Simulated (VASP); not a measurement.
# LaS: equation of state with PBE

LaS:

```xyz
2
Lattice="0.0000 2.9270 2.9270 2.9270 0.0000 2.9270 2.9270 2.9270 0.0000" Properties=species:S:1:pos:R:3 pbc="T T T"
La    0.0000    0.0000    0.0000
S     2.9270    2.9270    2.9270
```

```json
{
 "Program": "VASP 6.6.1",
 "Task": "equation of state",
 "Functional": "PBE",
 "Potentials or basis": "VASP PAW PBE potentials, release 64 (La, S)",
 "Cutoff": "520 eV",
 "k mesh": "8 × 8 × 8",
 "Occupations": "fermi-dirac, width 0.05 eV",
 "Spin": "no spin polarisation"
}
```

```json
{
 "Equilibrium volume": "25.41 Å³/atom",
 "Bulk modulus": "80 GPa",
 "Pressure derivative of the bulk modulus": "4.5"
}
```

Energy against volume, from the lowest point:
```csv
volume (Å³/atom),energy (meV/atom)
23.572,38.06
24.074,19.25
24.575,7.07
25.077,0.86
25.578,0.00
26.080,3.92
26.581,12.13
```

All runs of the series together: 3.2 min on 1 thread of Intel(R) Xeon(R) Platinum 8488C (Sapphire Rapids) (shared host).

The run has no spin-orbit coupling, so splittings on La are missing. PBE usually gives volumes a little too large and moduli too small.
